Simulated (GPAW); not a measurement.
SrO:

```
Sr O
1.0
     0.00000    2.56630    2.56630
     2.56630    0.00000    2.56630
     2.56630    2.56630    0.00000
Sr O
1 1
Cartesian
  2.5663 2.5663 2.5663
  0.0000 0.0000 0.0000
```

```yaml
Program: GPAW 26.7.0
Task: relaxation of cell and atoms
Functional: PBE
Dispersion: D4
Potentials_or_basis: GPAW PAW data sets (gpaw-data 1.2.1)
Cutoff: 800 eV
Basis: pw
k_mesh: 9 × 9 × 9
Occupations: fermi-dirac, width 0.05 eV
Spin: no spin polarisation
```

At the start: pressure 2.0 GPa; volume 16.90 Å³/atom.

Where does the relaxation end?

Over 3 steps the energy falls by 2.5 meV/atom and the volume is 17.27 Å³/atom (+2.2 %); space group Fm-3m (No. 225, to 0.05 Å).

The path:
```csv
step,energy change (eV),largest force (eV/Å),pressure (GPa),volume (Å³)
1,0.0000,0.0000,2.04,33.80
2,-0.0019,0.0000,1.60,33.96
3,-0.0051,0.0000,0.04,34.54
```

Final structure:
```
CELL_PARAMETERS angstrom
0.00000 2.58486 2.58486
2.58486 0.00000 2.58486
2.58486 2.58486 0.00000
ATOMIC_POSITIONS crystal
Sr 0.50000 0.50000 0.50000
O 0.00000 0.00000 0.00000
```

Caveat: the real-space grid changes only in steps as the cell moves.

Run time: the PBE+D4 cell relaxation behind this (2 atoms in its input) took 1.7 min of wall time on one thread of Arm Neoverse V1. The host was shared, so the time is rough.
